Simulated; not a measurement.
Crystal: WO3.

```
W O
1.0
     5.30310    0.00000    0.00000
     0.00000    5.30310    0.00000
     0.00000    0.00000    3.93480
W O
2 6
Direct
  0.00000 0.50000 0.06640
  0.50000 0.00000 0.93360
  0.00000 0.50000 0.50600
  0.50000 0.00000 0.49400
  0.25000 0.25000 0.00000
  0.75000 0.25000 0.00000
  0.75000 0.75000 0.00000
  0.25000 0.75000 0.00000
```

| Quantity | Value |
| --- | --- |
| Program | unnamed code |
| Task | relaxation of cell and atoms |
| Functional | PBE |
| Dispersion | D4 |
| Potentials or basis | built-in PAW |
| Cutoff | 420 eV (not typed: the program's choice for these potentials) |
| k mesh | 5 × 5 × 7 |
| Occupations | fermi-dirac, width 0.05 eV |
| Spin | no spin polarisation |

At the start: volume 13.83 Å³/atom.

Where does the relaxation end?

It ends after 9 steps and the volume is 14.09 Å³/atom (+1.9 %); space group P4/nmm (No. 129, to 0.05 Å).

Step by step:
| step | energy change (eV) | largest force (eV/Å) | volume (Å³) |
| --- | --- | --- | --- |
| 1 | 0.0000 | 1.0446 | 110.66 |
| 2 | -0.0368 | 0.1067 | 112.96 |
| 3 | -0.0381 | 0.0559 | 112.77 |
| 4 | -0.0385 | 0.0267 | 112.69 |
| 5 | -0.0386 | 0.0060 | 112.68 |
| 6 | -0.0388 | 0.0025 | 112.63 |
| 7 | -0.0478 | 0.0024 | 112.63 |
| 8 | -0.0474 | 0.0002 | 112.76 |
| 9 | -0.0479 | 0.0002 | 112.76 |

Final structure:
```
W O
1.0
     5.32854    0.00000    0.00000
     0.00000    5.32854    0.00000
     0.00000    0.00000    3.97122
W O
2 6
Direct
  0.00000 0.50000 0.06764
  0.50000 0.00000 0.93236
  0.00000 0.50000 0.50934
  0.50000 0.00000 0.49066
  0.25000 0.25000 0.00000
  0.75000 0.25000 0.00000
  0.75000 0.75000 0.00000
  0.25000 0.75000 0.00000
```

Caveat: the plane-wave basis is chosen anew once the cell has moved, so the energies of steps on either side of that aren't comparable; the pressure holds a Pulay correction of +0.6 GPa for the finite cutoff.

The PBE+D4 cell relaxation behind this (8 atoms in its input) took 15 s (wall time) on 4 threads of Arm Neoverse V2, with a peak memory of 0.47 GiB. Launch command: `dft run input.yaml --threads 4 --pin off --max-ram 11264MiB --backend cpu --events-out ev --progress --plain --runs-dir out`. The host was shared, and the program was a development build.
